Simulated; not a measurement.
Runs of the program on Al2O3. It takes space group R3m (No. 160, trigonal). Conventional cell: a = 3.002 Å, b = 3.002 Å, c = 17.300 Å, α = 90.00°, β = 90.00°, γ = 120.00°. Al (site symmetry 3m) has 5 O at 1.73 to 1.96 Å as nearest neighbours. Around Al (site symmetry 3m) lie 6 O at 1.96 to 1.98 Å. O (site symmetry 3m) is surrounded by 4 Al at 1.96 Å. O (site symmetry 3m) is surrounded by 4 Al at 1.92 to 1.98 Å. Around O (site symmetry 3m) lie 3 Al at 1.73 Å. Measurements of this composition are mostly on another form, of space group No. 167.

```csv
potentials or basis,cutoff (eV),gap on the mesh (eV),pressure (GPa),largest force (eV/Å)
NC,1240,4.32,7.5,0.09
JTH PAW,1380,4.30,8.1,0.08
built-in PAW,420,4.30,7.7,0.08
built-in PAW earlier set,930,4.31,7.7,0.08
SPMS NC,1034,4.35,7.4,0.08
PseudoDojo standard (PBE files),1143,4.35,6.7,0.08
PseudoDojo stringent (PBE files),1252,(a),7.0,0.08
built-in PAW earlier set,1050,4.31,(b),0.08
SSSP efficiency PAW,680,4.30,(c),0.08
```

Alike in all rows: task single point; level PBE; no spin polarisation; cell as given; k mesh 10 × 10 × 10; smearing fermi-dirac 0.05 eV.

Estimate the missing entries.

(a) 4.34; (b) 7.8; (c) 8.5.

A k mesh can miss the band edges.

The runs don't all hold the same shells in valence.

Timing: 9 timed runs behind this (PBE single point; inputs of 5 atoms) took 4.6 to 22 s of wall time each (median 14 s), on 2 threads of Arm Neoverse V2. Launch command: `dft run input.yaml --threads 2 --pin off --max-ram 5632MiB --backend cpu --events-out ev --progress --plain --runs-dir out`. The hosts were shared with other jobs. The program was a development build.
